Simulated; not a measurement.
# Sc on a Ga site in GaP, calculated

Computed with a plane-wave PAW code (scalar-relativistic, PAW set soft_2): PBEsol, no spin polarisation, 420 eV cutoff, k-mesh 2×2×2 shifted by half a step.

The relaxed host crystal (Kohn–Sham gap 1.45 eV):

```yaml
crystal:
  lattice:
    - [0.00000, 2.71922, 2.71922]
    - [2.71922, 0.00000, 2.71922]
    - [2.71922, 2.71922, 0.00000]
  atoms:
    - { symbol: Ga, position: [0.00000, 0.00000, 0.00000] }
    - { symbol: P, position: [0.25000, 0.25000, 0.25000] }
```

Supercell of 32 atoms, rows of the matrix [[-1,3,-1],[3,-1,-1],[-1,-1,-1]] times the cell vectors; Sc on a Ga site at (0.000, 0.000, 0.000) in fractions of the cell above. Atoms are relaxed at the host's cell.

Task: How does the lattice relax around the defect, and where do the electrons go?

Result: Distances from the Sc atom (Å), by shell of the perfect crystal:

| shell | perfect crystal | relaxed, charge 0 |
| --- | --- | --- |
| 4 P | 2.35 | 2.50 |

| charge | gap of the cell on the mesh (eV) | carriers |
| --- | --- | --- |
| 0 | 2.00 | none in the bands |

On this mesh the host's own supercell has a gap of 2.18 eV.

Formation energy of the neutral defect: -0.35 eV, taking atoms from and to the elements' standard states (no corrections for gases), so it belongs to those chemical potentials alone.

A negative value doesn't mean that the atoms enter by themselves: with the elements as reservoirs, compounds of them would form first.

Relaxed cell at charge 0:

```
GaP Sc_Ga charge 0
1.0
     5.4384   -5.4384    5.4384
    -5.4384    5.4384    5.4384
    -5.4384   -5.4384   -5.4384
Sc Ga P
1 15 16
Direct
  0.2500 0.2500 0.5000
  0.5024 0.2500 0.2473
  0.7500 0.2500 0.0000
  0.9973 0.5024 0.5000
  0.2500 0.5024 0.2473
  0.9973 0.2500 0.7524
  0.7500 0.7500 0.5000
  0.5027 0.5027 0.0051
  0.7551 0.5027 0.7527
  0.9976 0.7449 0.2476
  0.5024 0.9973 0.5000
  0.2500 0.7500 0.0000
  0.7449 0.9976 0.2476
  0.5027 0.7551 0.7527
  0.9976 0.9976 0.9949
  0.2500 0.9973 0.7524
  0.2500 0.9849 0.5000
  0.4975 0.9990 0.2490
  0.7515 0.0025 0.0015
  0.9849 0.2500 0.5000
  0.2500 0.2500 0.2349
  0.9990 0.9990 0.7475
  0.7485 0.5010 0.5000
  0.5010 0.2500 0.9985
  0.7485 0.2500 0.7510
  0.9990 0.4975 0.2490
  0.5010 0.7485 0.5000
  0.2500 0.5010 0.9985
  0.7515 0.7515 0.2525
  0.5151 0.5151 0.7651
  0.0025 0.7515 0.0015
  0.2500 0.7485 0.7510
```

Caveats: semilocal functionals make gaps too small, which shifts levels too; small supercell, so energies and levels can be off by tenths of an eV; the atoms kept the symmetry of the start, so a distorted state could lie lower.

Scandium replaces gallium as an isovalent impurity: it gives its three valence electrons to the bonds with phosphorus and is left with a formally empty 3d shell. This explains why the neutral cell keeps a gap and has no carriers in the bands. The four P neighbours move outwards, from 2.35 to 2.50 Å, because Sc is larger than Ga. The surrounding lattice resists this expansion, so some strain remains.

The gap on the mesh is smaller than in the host supercell, 2.00 against 2.18 eV. Empty Sc 3d states mixing into the conduction band could contribute, as could strain around the impurity, but the gap values alone can't separate the two or reveal a localised level.

The slightly negative formation energy suggests that strong, polar Sc–P bonding offsets the cost of strain and of replacing Ga, though its sign is not secure. Whether Sc can bind an electron or a hole, as some isovalent impurities do, remains open, since only the neutral state was computed.

Time and hardware: 4 of the runs behind this (inputs of 2 to 32 atoms) needed 1.5 to 23 s of wall time each, on 8 threads of Arm Neoverse V1. Among them: PBEsol cell relaxation (2 atoms), 1.8 s; PBEsol single point (32 atoms), 5.2 s; PBEsol relaxation (32 atoms), 23 s. Launch command: `dft run input.yaml --threads 8 --pin off --max-ram 16384MiB --backend cpu --events-out ev --progress --plain --runs-dir out`. The times give a sense of scale, and aren't a controlled comparison. The machines were shared, and the program was a development build.
